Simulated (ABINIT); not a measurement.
Wanted: the native input for an ABINIT 10.8.3 (patched build) run.

* Task: band structure
* Functional: r2SCAN
* Potentials or basis: unnamed-code PAW PBE default generated set, frozen core
* Cutoff: 490 eV
* k mesh: 7 × 7 × 7
* Occupations: fermi-dirac, width 0.05 eV
* Spin: collinear spin, ferromagnetic start
* Starting moments: [3.0, 0.0] μB
* Fine-grid cutoff: 979.61 eV

Crystal: NdSb.

```xyz
2
Lattice="0.0000 3.1690 3.1690 3.1690 0.0000 3.1690 3.1690 3.1690 0.0000" Properties=species:S:1:pos:R:3 pbc="T T T"
Nd    0.0000    0.0000    0.0000
Sb    3.1690    3.1690    3.1690
```

The input as run:

run.abi

```
ndtset 2

pp_dirpath "./"
pseudos "Nd.GGA_PBE-dft.xml, Sb.GGA_PBE-dft.xml"

acell 3*1.0 Angstrom
rprim
     0.0000000000     3.1690000000     3.1690000000
     3.1690000000     0.0000000000     3.1690000000
     3.1690000000     3.1690000000     0.0000000000
ntypat 2
znucl 60 51
natom 2
typat 1 2
xcart
     0.0000000000     0.0000000000     0.0000000000
     3.1690000000     3.1690000000     3.1690000000 Angstrom

ecut 18.0
pawecutdg 36.0

ixc -497498
usekden 1
pawxcdev 0

occopt 3
tsmear 0.00183747

nsppol 2
spinat
     0.0000000000     0.0000000000     3.0000000000
     0.0000000000     0.0000000000     0.0000000000

nstep 100

iomode 3
prtwf 0
prteig 0
prtebands 0
prtden1 1
prtkden1 1
prtvha1 1
prtvclmb1 1
prtpot1 1

kptopt1 1
ngkpt1 7 7 7
nshiftk1 1
shiftk1 0.0 0.0 0.0
nband1 23
tolvrs1 1.0e-7

iscf2 -2
getden2 1
getkden2 1
nband2 29
nbdbuf2 4
tolwfr2 1.0e-11
kptopt2 -9
ndivsm2 5
prteig2 1
prtvol2 -3
kptbounds2
     0.0000000000     0.0000000000     0.0000000000
     0.5000000000     0.0000000000     0.5000000000
     0.5000000000     0.2500000000     0.7500000000
     0.3750000000     0.3750000000     0.7500000000
     0.0000000000     0.0000000000     0.0000000000
     0.5000000000     0.5000000000     0.5000000000
     0.6250000000     0.2500000000     0.6250000000
     0.5000000000     0.2500000000     0.7500000000
     0.5000000000     0.5000000000     0.5000000000
     0.3750000000     0.3750000000     0.7500000000
```

Potentials or basis: unnamed-code PAW PBE default generated set, frozen core.

Launch:

```bash
$ mpirun --bind-to none -np 4 abinit run.abi > log 2>&1
```

Results of the run:

The pressure is 2.1 GPa, the band gap on the k mesh is none (metal or under the smearing width) and the net moment is 3.06 μB per cell. The site moments are Nd +3.19; Sb -0.13 μB. The valence electrons inside the program's atomic spheres are Nd 11.48; Sb 13.35.

Caveat: the magnetic or orbital state may not be the lowest; the PAW data sets were made with another functional, which shifts forces and pressure a little; spin-orbit coupling is left out, which moves the levels of the heavy elements; without U or exact exchange the f levels are misplaced, which can close gaps and shift moments and volumes.

Wall time 3.5 min on 4 MPI ranks on AMD EPYC 9R45 96-Core Processor (Zen 5) (shared host), peak memory 1.7 GiB a rank.
